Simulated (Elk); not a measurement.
# Which element?

Cell vectors (Å):

```
 3.3090  0.0000  0.0000
-1.6545  2.8657  0.0000
 0.0000  0.0000  5.2733
```

```json
{"atom": "X", "a": "0.3333", "b": "0.6667", "c": "0.2500"}
{"atom": "X", "a": "0.6667", "b": "0.3333", "c": "0.7500"}
```

Computed with PBEsol, all-electron APW+lo in Elk 11.2.3 with local patches, scalar-relativistic. k mesh 16×16×8, line width of 0.190 eV, RKmax 7.5.

Independent-particle optical response of a crystal from Kohn-Sham bands on the k mesh, Lorentzian lines, Drude term, no local fields or excitons; Cartesian axes as in the cell vectors.

| Property | Result |
| --- | --- |
| Line width | 0.1905 eV |
| Further gaussian width | 0.3 eV |

| photon energy (eV) | dielectric imag xx |
| --- | --- |
| 0.8 | 25.72 |
| 1.6 | 22.95 |
| 2.4 | 13.08 |
| 3.2 | 7.72 |
| 4 | 5.93 |
| 4.8 | 3.29 |
| 5.6 | 4.79 |
| 6.4 | 3.92 |
| 7.2 | 3.38 |
| 8 | 2.52 |
| 8.8 | 1.48 |
| 9.6 | 0.91 |
| 10.4 | 0.66 |
| 11.2 | 0.49 |
| 12 | 0.35 |
| 12.8 | 0.27 |
| 13.6 | 0.23 |
| 14.4 | 0.18 |
| 15.2 | 0.15 |
| 16 | 0.13 |
| 16.8 | 0.11 |
| 17.6 | 0.1 |
| 18.4 | 0.09 |
| 19.2 | 0.08 |
| 20 | 0.07 |
| 20.8 | 0.07 |
| 21.6 | 0.07 |
| 22.4 | 0.07 |
| 23.2 | 0.07 |
| 24 | 0.07 |
| 24.8 | 0.08 |

Question: All X atoms are one element. Which one was computed?

Answer: Sc; the crystal is Sc (P6_3/mmc).

Keep in mind: this read-out of Elk was held against a second program or published values on a few crystals only; spectra summed at the mesh points alone.

The Elk run behind this (2 atoms in its input) needed 13 s of wall time on one thread of Arm Neoverse V2. Launch command: `OMP_NUM_THREADS=1 elk`. The host was shared with other jobs, which can slow a run.
